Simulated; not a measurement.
ZrN, space group P6_3/mmc: an equation of state with a fit, run with the DFT code, driven from Python.

Script `eos_zrn.py`:
```python
# -*- coding: utf-8 -*-
"""Equation of state of ZrN."""

import warnings

import dft as az
import numpy as np
from pymatgen.analysis.eos import EOS

VECTORS = np.array([
    [3.187246, 0.0, 0.0],
    [-1.593623, 2.760236, 0.0],
    [0.0, 0.0, 5.490171],
])
SITES = [
    ("Zr", (1 / 3, 2 / 3, 0.25)),
    ("Zr", (2 / 3, 1 / 3, 0.75)),
    ("N", (0.0, 0.0, 0.0)),
    ("N", (0.0, 0.0, 0.5)),
]


def make_crystal(cell):
    crystal = az.Crystal(lattice=az.Lattice.of(cell))
    for symbol, position in SITES:
        crystal = crystal.atom(symbol, position)
    return crystal


def main():
    warnings.simplefilter("ignore", az.DeckWarning)

    # uniform scaling of the cell
    volumes, energies, pressures = [], [], []
    for scale in np.linspace(0.94, 1.06, 7):
        cell = VECTORS * scale ** (1 / 3)
        base = (
            make_crystal(cell).calculation()
            .occupations("fermi_dirac", width=0.05)
            .functional("PBEsol")
            .scf(tolerance=1e-10)
            .basis(510)
            .kpoints(8, 8, 4)
            .stress()
        )
        report = base.run(threads=1, backend="cpu").report
        volumes.append(abs(np.linalg.det(cell)) / len(SITES))
        energies.append(report["free_energy_ev"] / len(SITES))
        pressures.append(np.trace(report["stress_gpa"]) / 3)
        print(f"V = {volumes[-1]:8.4f} A^3/atom  F = {energies[-1]:.5f} eV/atom  P = {pressures[-1]:8.3f} GPa")

    for form in ["murnaghan"]:
        fit = EOS(eos_name=form).fit(volumes, energies)
        print(f"{form:18s} V0 {fit.v0:8.4f} A^3/atom  B0 {fit.b0_GPa:7.1f} GPa  B1 {fit.b1:5.2f}")


if __name__ == "__main__":
    main()
```

Its results, one of them left out:

| V (Å³/atom) | F less the lowest row shown (meV/atom) |
| --- | --- |
| 11.351 | 13.97 |
| 11.592 | 2.56 |
| 11.834 | 0.00 |
| 12.075 | 5.40 |
| 12.317 | 17.96 |
| 12.558 | 36.94 |
| 12.800 | ? |

What is the missing energy at 12.800 Å³ an atom?

A third-order Birch-Murnaghan fit, E = E0 + (9 V0 B0 / 16) [(t - 1)³ B' + (t - 1)² (6 - 4t)] with t = (V0/V)^(2/3), through the 6 rows shown gives V0 = 11.786 Å³, B0 = 262.8 GPa, B' = 4.22 and E0 = -0.15 meV. At V = 12.800 Å³, t = 0.94651, and the fit extrapolates to 61.70 meV. The run gave 61.70 meV, a miss of 0.01 meV.

No spin polarisation was allowed. Shape and fractional positions are held along the curve, so the bulk modulus is an upper value where they are free to relax. The mesh is modest for a metal, so energies can be off by several to tens of meV an atom and pressures by half a GPa or more; differences at equal mesh fare better. Pressure is positive in compression. At these settings the cell as given stands under about -6 GPa, so it isn't at this functional's equilibrium volume. The structure comes from a database of computed cells and needn't be a stable or known phase. Processor time in the engine: 11 s on 1 thread of Intel(R) Xeon(R) Processor @ 2.30GHz, with other jobs on the host, peak memory 0.62 GiB.
